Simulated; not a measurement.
**Se: hydrostatic pressure series**

Level of theory: DFT PBE, scalar-relativistic, plane waves, PAW. Settings: 420 eV cutoff, 6×6×6 k-mesh, Gaussian smearing of 0.02 eV, no spin polarisation.

Starting point, cell and atoms relaxed:

```
Se
1.0
     4.52572    0.00000    0.00000
    -2.26286    3.91938    0.00000
     0.00000    0.00000    5.04365
Se
3
Direct
  0.21860 0.00000 0.33333
  0.00000 0.21860 0.66667
  0.78140 0.78140 0.00000
```

Cell and atoms are relaxed at each pressure within the symmetry of the start, at zero temperature, so transitions that lower the symmetry aren't seen. The k-mesh given is that at zero pressure and may differ at others. a, b and c are the lengths of the cell vectors above. The axial ratios are soft, so the single lengths don't run smoothly. Gaps are Kohn–Sham gaps over the whole zone.

| P (GPa) | V (Å³/atom) | V/V0 | a (Å) | b (Å) | c (Å) |
| --- | --- | --- | --- | --- | --- |
| 0 | 29.82 | 1.000 | 4.526 | 4.526 | 5.044 |
| 2 | 25.06 | 0.840 | 4.121 | 4.121 | 5.112 |
| 5 | 22.79 | 0.764 | 3.917 | 3.917 | 5.145 |
| 10 | 20.90 | 0.701 | 3.748 | 3.748 | 5.153 |
| 20 | 18.83 | 0.632 | 3.563 | 3.563 | 5.140 |
| 40 | 16.05 | 0.538 | 3.201 | 3.201 | 5.426 |

Task: Does the structure keep its space group?

Result: No: P3_121 (152) at 0 GPa, P3_121 (152) at 2 GPa, P3_121 (152) at 5 GPa, P3_121 (152) at 10 GPa, P3_121 (152) at 20 GPa, R-3m (166) at 40 GPa.

Task: Which cell vector or vectors give way most up to 40 GPa?

Result: a and b: the changes are a -29.3 %, b -29.3 %, c +7.6 %.

Task: What does pressure do to the gap?

Result: The gaps are 1.03 eV at 0 GPa, 0.56 eV at 2 GPa, 0.25 eV at 5 GPa, 0.02 eV at 10 GPa, metal at 20 GPa, metal at 40 GPa. It closes between 10 and 20 GPa.

Timing: 9 of the runs behind this (inputs of 3 atoms) took 18 s to 4.3 min of wall time each (median 62 s), on one thread of Arm Neoverse V1 or Arm Neoverse V2. Among them: PBE cell relaxation, 18 s. Launch command: `dft run input.yaml --threads 1 --pin off --max-ram 2560MiB --backend cpu --events-out ev --progress --plain --runs-dir out`. The hosts were shared, so the times are rough. The program was a development build.
